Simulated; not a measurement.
# Infrared modes and screening in Sr₃Zr₂O₇ (I4/mmm)

Perturbation theory with PBEsol on the PBEsol cell, ground state and force constants on a 6×6×6 mesh. (Simulation; spin polarisation is off.)

Space group I4/mmm (No. 139), tetragonal; conventional cell a = 4.122 Å, c = 20.810 Å, 14.73 Å³ an atom. Around Sr lie 12 O at 2.90–2.91 Å; around Sr lie 9 O at 2.37–2.93 Å; around Zr lie 6 O at 2.06–2.09 Å; around O lie 2 Zr at 2.06 Å and 4 Sr at 2.75–2.90 Å; around O lie 1 Zr at 2.07 Å and 5 Sr at 2.37–2.93 Å; around O lie 2 Zr at 2.09 Å and 4 Sr at 2.91 Å.

```xyz
12
Lattice="-2.0610 2.0610 10.4051 2.0610 -2.0610 10.4051 2.0610 2.0610 -10.4051" Properties=species:S:1:pos:R:3 pbc="T T T"
Sr    0.0000    0.0000   10.4051
Sr    0.0000    0.0000   14.2777
Sr    0.0000    0.0000    6.5326
Zr    0.0000    0.0000   18.7216
Zr    0.0000    0.0000    2.0886
O     2.0610    0.0000    8.3581
O     0.0000    2.0610    2.0470
O     0.0000    2.0610    8.3581
O     2.0610    0.0000    2.0470
O     0.0000    0.0000   16.6513
O     0.0000    0.0000    4.1589
O     0.0000    0.0000    0.0000
```

Optical modes without the longitudinal term (negative means imaginary):
```
ω (cm⁻¹)  degeneracy  IR intensity, summed over the level ((D/Å)²/amu)
     -61           2                                             58.63
       7           2                                              3.17
      35           2                                              0.00
      86           2                                              0.00
     111           1                                             12.61
     116           2                                              8.17
     167           2                                              0.00
     167           1                                              7.11
     173           1                                              0.00
     184           1                                              0.00
     187           1                                              0.00
     190           2                                             28.52
     192           1                                              0.00
     208           2                                              0.00
     213           2                                             23.72
     267           1                                             39.31
     390           1                                              0.00
     506           1                                             50.61
     575           2                                              0.00
     579           2                                            105.02
     608           1                                              0.00
     719           1                                              2.03
```

One optical level at Γ is imaginary (61i cm⁻¹, printed negative): the cell isn't a minimum and would distort. Of the real levels 10 are infrared active, the strongest at 579 cm⁻¹.

The electronic dielectric tensor ε∞ is 4.37 along x and y, 4.43 along z. Born charges, averaged over directions: Sr +2.49 to +2.56, Zr +5.77, O -2.80 to -2.55 e. The program notes that the ground state's band table doesn't vouch for all the bands that the response reads.

Wall times: PBE band structure (12 atoms), 9.3 s; PBE relaxation (12 atoms), 22 s; PBEsol relaxation (12 atoms), 25 s; PBEsol phonon run, 2.9 min. They ran on one NVIDIA H100 GPU, with 2 threads of AMD EPYC 7R13 (Zen 3). Each time covers all that its run computed. The hosts were shared, and the program was a development build.
